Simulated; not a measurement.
# Li3BN2: N-14 nuclear quadrupole resonance

Cell: a computed structure from the Materials Project (it need not be an observed phase), taken as it stands.

Space group P2_1/c (No. 14); a = 5.0948, b = 7.0189, c = 6.7002 Å, β = 112.90°.

| site | Wyckoff | site symmetry | x | y | z |
| --- | --- | --- | --- | --- | --- |
| Li1 | 4e | 1 | 0.7502 | 0.5172 | 0.5018 |
| Li5 | 4e | 1 | 0.7484 | 0.9877 | 0.6236 |
| Li9 | 4e | 1 | 0.2569 | 0.7912 | 0.6872 |
| B | 4e | 1 | 0.7852 | 0.6800 | 0.8238 |
| N17 | 4e | 1 | 0.5649 | 0.5612 | 0.7812 |
| N21 | 4e | 1 | 0.0071 | 0.7963 | 0.8661 |

One atom of each set is listed.

Method: Kohn–Sham DFT, r2SCAN, plane waves and PAW, scalar-relativistic, 500 eV cutoff, Γ-centred 6×4×5 k-points, Fermi–Dirac smearing 0.02 eV.

N-14: I = 1, Q = 20.44 mb (year-2017 value). Static lattice, zero field.

Sites with a gradient: N17 (4 atoms; 1 B at 1.34 Å, 5 Li at 2.00–2.17 Å; also 3 Li at 2.42–3.34 Å); N21 (4 atoms; 1 B at 1.33 Å, 4 Li at 1.97–2.12 Å; also 4 Li at 2.28–3.23 Å).

Task: The simulated spectrum has lines at 0.168, 0.183, 0.250, 0.252, 0.351, 0.502 MHz. Sort them into the sets that belong together, and say which site each set most likely comes from.

Result: For I = 1 the lines are ν± = (3/4)|C_Q|(1 ± η/3) and ν₀ = |C_Q|η/2. N17: 0.168, 0.183, 0.351 MHz (|C_Q| = 0.356 MHz, η = 0.94). N21: 0.250, 0.252, 0.502 MHz (|C_Q| = 0.502 MHz, η = 0.99).

The sites follow from the calculation. Like point charges on the first shell alone (each adding as 1/d³) would give the same order.

The run behind this (24 atoms in its input) needed 52 s of wall time on one thread of Intel Xeon 6975P-C (Granite Rapids). Launch command: `dft run input.yaml --threads 1 --pin off --max-ram 2560MiB --backend cpu --events-out ev --progress --plain --runs-dir out`. The host was shared, so the time is rough. The program was a development build.
